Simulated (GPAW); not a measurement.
# SiC (Moissanite 3C) (F-43m) in GPAW: notebook

One crystal, SiC (Moissanite 3C), is run at these levels: PBE, PBEsol; tasks: single point.

Program: GPAW 26.7.0. These are calculated values, not measurements. Logs are shortened: lines on timing, memory, paths and dates and some standing lists are left out, and cuts for length are marked. The log counts tension as positive stress, the text compression.

**What was measured.**

From “Insight into the structural, elastic and electronic properties of a new orthorhombic 6O-SiC polytype”, 2020, pmc:7200658, for a bulk crystal of SiC: band gap 2.4 eV (indirect).

The results are compared with them further down.

**1. The structure**

Symmetry: F-43m, No. 216, cubic system. Conventional cell: a = 4.358 Å, b = 4.358 Å, c = 4.358 Å, α = 90.00°, β = 90.00°, γ = 90.00°. Around Si (site symmetry -43m) lie 4 C at 1.89 Å. C (site symmetry -43m) has 4 Si at 1.89 Å as nearest neighbours.

**2. Single point, PBE**

run.py reads:

```python
from ase import Atoms
from ase.dft.bandgap import bandgap
from ase.io import write
from ase.units import GPa
from gpaw import GPAW, PW

atoms = Atoms(['Si', 'C'],
              cell=[[0.0, 2.179, 2.179],
                    [2.179, 0.0, 2.179],
                    [2.179, 2.179, 0.0]],
              scaled_positions=[[0.0, 0.0, 0.0],
                                [0.75, 0.75, 0.75]],
              pbc=True)

calc = GPAW(mode=PW(600),
            xc='PBE',
            kpts={'size': (8, 8, 8), 'gamma': True},
            occupations={'name': 'fermi-dirac', 'width': 0.05},
            nbands=11,
            maxiter=120,
            txt='gpaw.txt')
atoms.calc = calc
energy = atoms.get_potential_energy()
forces = atoms.get_forces()
stress = atoms.get_stress()
calc.write('gs.gpw')
write('result.traj', atoms)
print(f'Energy: {energy:.6f} eV')
print('Forces (eV/A):')
print(forces.round(4))
print('Stress (GPa):', (stress / GPa).round(3))
print('Fermi level:', round(calc.get_fermi_level(), 4), 'eV')
print(f'Gap: {bandgap(calc)[0]:.4f} eV, direct: {bandgap(calc, direct=True)[0]:.4f} eV')
```

Potentials or basis: GPAW PAW data sets (gpaw-data 1.2.1), pw.

Started as:

```console
OMP_NUM_THREADS=1 python run.py
```

gpaw.txt:

```text
__  _  _
 | _ |_)|_||  |
 |__||  | ||/\| - 26.7.0

Input parameters:
  mode=PW(ecut=600.0),
  kpts=MonkhorstPack(size=(8, 8, 8), gamma=True),
  maxiter=120,
  nbands=11,
  occupations=Occupations(name='fermi-dirac', width=0.05),
  xc=XC(name='PBE')

Diagonalizing LCAO Hamiltonian
Converting LCAO to pw mode

                 C

       Si

Atoms  # Å, Bohr magnetons
|   | symbol |        x |        y |        z |    initial magnetic moments |
|---|--------|----------|----------|----------|-----------------------------|
| 0 |     Si | 0.000000 | 0.000000 | 0.000000 | ( 0.0000,  0.0000,  0.0000) |
| 1 |      C | 3.268500 | 3.268500 | 3.268500 | ( 0.0000,  0.0000,  0.0000) |

Unit cell  # Å
| periodic |        x |        y |        z |  lengths |    angles |
|----------|----------|----------|----------|----------|-----------|
|      yes | 0.000000 | 2.179000 | 2.179000 | 3.081571 | 60.000000 |
|      yes | 2.179000 | 0.000000 | 2.179000 | 3.081571 | 60.000000 |
|      yes | 2.179000 | 2.179000 | 0.000000 | 3.081571 | 60.000000 |

Number of symmetries: 24
Symmetry operations  # r_c * U_cc + t_c -> r_c
|    | kind |            matrix            |
|----|------|------------------------------|
|  0 |  E   |  1, 0, 0,  0, 1, 0,  0, 0, 1 |
|  1 |  σ   |  1, 0, 0,  0, 0, 1,  0, 1, 0 |
|  2 |  σ   |  1, 0,-1,  0, 1,-1,  0, 0,-1 |
|  3 |  C3  |  1, 0,-1,  0, 0,-1,  0, 1,-1 |
|  4 |  C3  |  1,-1, 0,  0,-1, 1,  0,-1, 0 |
|  5 |  σ   |  1,-1, 0,  0,-1, 0,  0,-1, 1 |
|  6 |  σ   |  0, 1, 0,  1, 0, 0,  0, 0, 1 |
|  7 |  C3  |  0, 1, 0,  0, 0, 1,  1, 0, 0 |
|  8 |  C2  |  0, 1,-1,  1, 0,-1,  0, 0,-1 |
|  9 |  S4  |  0, 1,-1,  0, 0,-1,  1, 0,-1 |
| 10 |  C3  |  0, 0, 1,  1, 0, 0,  0, 1, 0 |
| 11 |  σ   |  0, 0, 1,  0, 1, 0,  1, 0, 0 |
| 12 |  S4  |  0, 0,-1,  1, 0,-1,  0, 1,-1 |
| 13 |  C3  |  0, 0,-1,  0, 1,-1,  1, 0,-1 |
| 14 |  S4  |  0,-1, 1,  1,-1, 0,  0,-1, 0 |
| 15 |  C2  |  0,-1, 1,  0,-1, 0,  1,-1, 0 |
| 16 |  C3  |  0,-1, 0,  1,-1, 0,  0,-1, 1 |
| 17 |  S4  |  0,-1, 0,  0,-1, 1,  1,-1, 0 |
| 18 |  S4  | -1, 1, 0, -1, 0, 1, -1, 0, 0 |
| 19 |  C3  | -1, 1, 0, -1, 0, 0, -1, 0, 1 |
| 20 |  C3  | -1, 0, 1, -1, 1, 0, -1, 0, 0 |
| 21 |  S4  | -1, 0, 1, -1, 0, 0, -1, 1, 0 |
| 22 |  σ   | -1, 0, 0, -1, 1, 0, -1, 0, 1 |
| 23 |  C2  | -1, 0, 0, -1, 0, 1, -1, 1, 0 |

BZ-sampling:
  Number of BZ points: 512
  Number of IBZ points: 29

  Monkhorst-Pack size: [8, 8, 8]
  Monkhorst-Pack shift: [0.0625, 0.0625, 0.0625]

K-points  # in reciprocal-cell coordinates
|     |                                coordinates |     weight |
|-----|--------------------------------------------|------------|
|   0 | (  0.00000000,   0.00000000,   0.00000000) | 0.00195312 |
|   1 | (  0.12500000,   0.12500000,   0.00000000) | 0.01171875 |
|   2 | (  0.12500000,   0.12500000,   0.12500000) | 0.01562500 |
|   3 | (  0.25000000,   0.12500000,   0.12500000) | 0.02343750 |
|   4 | (  0.25000000,   0.25000000,   0.00000000) | 0.01171875 |
|   5 | (  0.25000000,   0.25000000,   0.12500000) | 0.04687500 |
|   6 | (  0.25000000,   0.25000000,   0.25000000) | 0.01562500 |
|   7 | (  0.37500000,   0.25000000,  -0.37500000) | 0.04687500 |
|   8 | (  0.37500000,   0.25000000,   0.12500000) | 0.04687500 |
|   9 | (  0.37500000,   0.25000000,   0.25000000) | 0.04687500 |
| ... |                                            |            |
|  28 | (  0.50000000,   0.50000000,   0.50000000) | 0.00781250 |

Plane wave coefficients: 701
Cutoff: 600.0 eV

Spin-components: 1 (collinear spins)
Bands:           11
Projectors:      10
Spin-degeneracy: 2
Datatype:        complex128

Parallelization:
  kpt:    1
  domain: 1
  band:   1

Density:
  Valence electrons: 8.0
  Components: 1
  Grid points: [18 18 18]
  Charge: 0.0  # |e|

Potential:
  Grid points: [18 18 18]

species:
  Si:
    name:    Silicon
    Z:       14.0
    valence: 4
    core:    10
    charge:  0.0  # [|e|]
    compensation charges:
      type: gauss
      rc: 0.33  # [Å]
      lmax: 2
    cutoffs:
      filter: 1.86  # [Å]
      core: 2.06  # [Å]
    projectors
    | kind |    occ | energy [eV] | rcut [Å] |
    |------|--------|-------------|----------|
    |   3s |  2.000 |     -10.812 |    1.058 |
    |   3p |  2.000 |      -4.081 |    1.058 |
    |    s |        |      16.399 |    1.058 |
    |    p |        |      23.130 |    1.058 |
    |    d |        |       0.000 |    1.058 |

    Using partial waves for Si as LCAO basis

  C:
    name:    Carbon
    Z:       6.0
    valence: 4
    core:    2
    charge:  0.0  # [|e|]
    compensation charges:
      type: gauss
      rc: 0.20  # [Å]
      lmax: 2
    cutoffs:
      filter: 1.14  # [Å]
      core: 1.14  # [Å]
    projectors
    | kind |    occ | energy [eV] | rcut [Å] |
    |------|--------|-------------|----------|
    |   2s |  2.000 |     -13.751 |    0.635 |
    |   2p |  2.000 |      -5.284 |    0.635 |
    |    s |        |      13.461 |    0.635 |
    |    p |        |      21.927 |    0.635 |
    |    d |        |       0.000 |    0.635 |

    Using partial waves for C as LCAO basis

Reference energy: -8913.972366  # eV

eigensolver:
  PPCG
  Converge bands: occupied
  niter=2

density mixing:
  MSR1-Mixer
  Pratt-step length: 0.05
  Maximum mixing coefficient: 0.75
  Old densities: 10
  SVD Regularization: 0.005
  Good broyden scale: 1.0
  Trust region scale: 1.0
  Backstep threshold: 4.0
  History deletion threshold: 6.0
  Fourier metric: weight=20.0, sigma=0.015

occupation numbers:
  Fermi-Dirac:
    width: 0.0500  # eV

poisson solver:
  ecut: 4800.0  # eV

xc functional:
  name: PBE with 2 nearest neighbor stencil

convergence criteria:
- Maximum [total energy] change in last 3 cyles: 0.0005 eV / valence electron
- Maximum integral of absolute [dens]ity change: 0.0001 electrons / valence electron
- Maximum integral of absolute [eigenst]ate change: 4e-08 eV^2 / valence electron
maximum number of iterations: 120

SCF iterations
|iter     | |      energy | eigst |  dens |
|---------|-|-------------|-------|-------|
|iter:   1| |  -16.588372 | -0.16 |       |
|iter:   2| |  -16.212610 | -2.46 | -0.56 |
|iter:   3| |  -14.961574 | -1.01 | -0.61 |
|iter:   4| |  -14.967258 | -2.95 | -1.32 |
|iter:   5| |  -14.970576 | -3.51 | -1.69 |
|iter:   6| |  -14.970642c| -5.51 | -2.68 |
|iter:   7| |  -14.970648c| -6.70 | -3.26 |
|iter:   8| |  -14.970648c| -8.33c| -4.13c|

Converged in 8 steps
Energy contributions relative to reference atoms: (reference = -8913.972366)

Energy contributions:
  Kinetic:          16.273715
  Coulomb:         -13.700814
  Zero:             -0.018484
  External:          0.000000
  Xc:              -17.525065
  Entropy:          -0.000000
  Spinorbit:         0.000000
  ----------------------------
  Free energy:     -14.970648
  Extrapolated:    -14.970648

dipole moment: (-8.048367, -8.048367, -8.048367)  # |e|*Ang

Fermi level: 8.931
Eigenvalues  # (at kpt = [0.000, 0.000, 0.000])
| band index |      eig [eV] | occ [0-2] |
|------------|---------------|-----------|
|          0 |        -7.164 |     2.000 |
|          1 |         8.250 |     2.000 |
|          2 |         8.250 |     2.000 |
|          3 |         8.250 |     2.000 |
|          4 |        14.511 |     0.000 |
|          5 |        15.550 |     0.000 |
|          6 |        15.550 |     0.000 |
|          7 |        15.550 |     0.000 |
|          8 |        22.762 |     0.000 |
|          9 |        22.762 |     0.000 |
|         10 |        24.741 |     0.000 |

Gap: 1.349 eV
Transition (v -> c):
  (s=0, k=0, n=3, [0.00, 0.00, 0.00]) -> (s=0, k=24, n=4, [0.50, 0.50, 0.00])
Direct/indirect transitions are different
Direct gap: 4.542 eV
Transition at: (s=0, k=24, n=3, [0.50, 0.50, 0.00])

Forces  # eV/Ang
|       x |       y |       z |
|---------|---------|---------|
| 0.00000 | 0.00000 | 0.00000 |  # Si   0
| 0.00000 | 0.00000 | 0.00000 |  # C    1

Stress tensor  # eV/Ang^3
|         x |         y |         z |
|-----------|-----------|-----------|
| -0.029533 |  0.000000 | -0.000000 |
|  0.000000 | -0.029533 |  0.000000 |
| -0.000000 |  0.000000 | -0.029533 |

# Writing to gs.gpw (mode='')
```

Run time: 12 s. Hardware: 1 thread of Intel Xeon at 2.70GHz, shared host; peak memory 0.13 GiB.

What came out:

```
Free energy            : -14.9706 eV
Pressure               : 4.7 GPa
Band gap on the k mesh : 1.35 eV, indirect (least direct gap 4.54 eV)
```

Levels at points of the mesh, in eV from the valence-band top:
| k point | band 1 | band 2 | band 3 | band 4 | band 5 | band 6 | band 7 |
| --- | --- | --- | --- | --- | --- | --- | --- |
| (0.00, 0.00, 0.00) | -15.41 | 0.00 | 0.00 | 0.00 | 6.26 | 7.30 | 7.30 |
| (0.50, 0.50, 0.00) | -10.39 | -7.80 | -3.19 | -3.19 | 1.35 | 4.31 | 14.03 |
| (0.50, 0.50, 0.50) | -11.84 | -8.55 | -1.05 | -1.05 | 5.43 | 7.22 | 7.22 |

Caveat: the cutoff is short for stress and forces, so pressures can be off by a GPa or more.

**3. Single point, PBEsol**

run.py reads:

```python
from ase.dft.bandgap import bandgap
from ase.io import read, write
from ase.units import GPa
from gpaw import GPAW, PW, setup_paths

setup_paths.insert(0, '.')

atoms = read('POSCAR')

calc = GPAW(mode=PW(550),
            xc='PBEsol',
            kpts={'size': (8, 8, 8), 'gamma': True},
            occupations={'name': 'fermi-dirac', 'width': 0.05},
            nbands=11,
            maxiter=120,
            txt='gpaw.txt')
atoms.calc = calc
energy = atoms.get_potential_energy()
forces = atoms.get_forces()
stress = atoms.get_stress()
calc.write('gs.gpw')
write('result.traj', atoms)
print(f'Energy: {energy:.6f} eV')
print('Forces (eV/A):')
print(forces.round(4))
print('Stress (GPa):', (stress / GPa).round(3))
print('Fermi level:', round(calc.get_fermi_level(), 4), 'eV')
print(f'Gap: {bandgap(calc)[0]:.4f} eV, direct: {bandgap(calc, direct=True)[0]:.4f} eV')
```

POSCAR reads:

```
SiC
1.0
    0.0000000000      2.1790000000      2.1790000000
    2.1790000000      0.0000000000      2.1790000000
    2.1790000000      2.1790000000      0.0000000000
Si C
1 1
Direct
    0.0000000000      0.0000000000      0.0000000000
    0.7500000000      0.7500000000      0.7500000000
```

Potentials or basis: PAW data sets generated in the run's folder for this functional, pw.

Started as:

```console
gpaw-setup -f PBEsol C Si
OMP_NUM_THREADS=1 python run.py
```

Run time: 11 s. Hardware: 1 thread of Intel Xeon Platinum 8259CL at 2.50GHz (Skylake/Cascade Lake), shared host; peak memory 0.13 GiB.

These settings aren't checked as converged: the numbers below hold their error.

What came out:

| Property | Result |
| --- | --- |
| Free energy | -15.8524 eV |
| Pressure | 1.2 GPa |
| Band gap on the k mesh | 1.24 eV, indirect (least direct gap 4.45 eV) |

Caveat: the cutoff is short for stress and forces, so pressures can be off by a GPa or more.

**4. Comparison with measurements**

Step 2. Against the measured gap of SiC, 2.4 eV (indirect; quoted in “Insight into the structural, elastic and electronic properties of a new orthorhombic 6O-SiC polytype”, 2020, pmc:7200658), the calculated 1.35 eV is off by -1.05 eV. The value is that of PBE on a finite k mesh, which can miss the band edges, without temperature or zero-point motion. Semilocal functionals fall short of measured gaps as a rule.
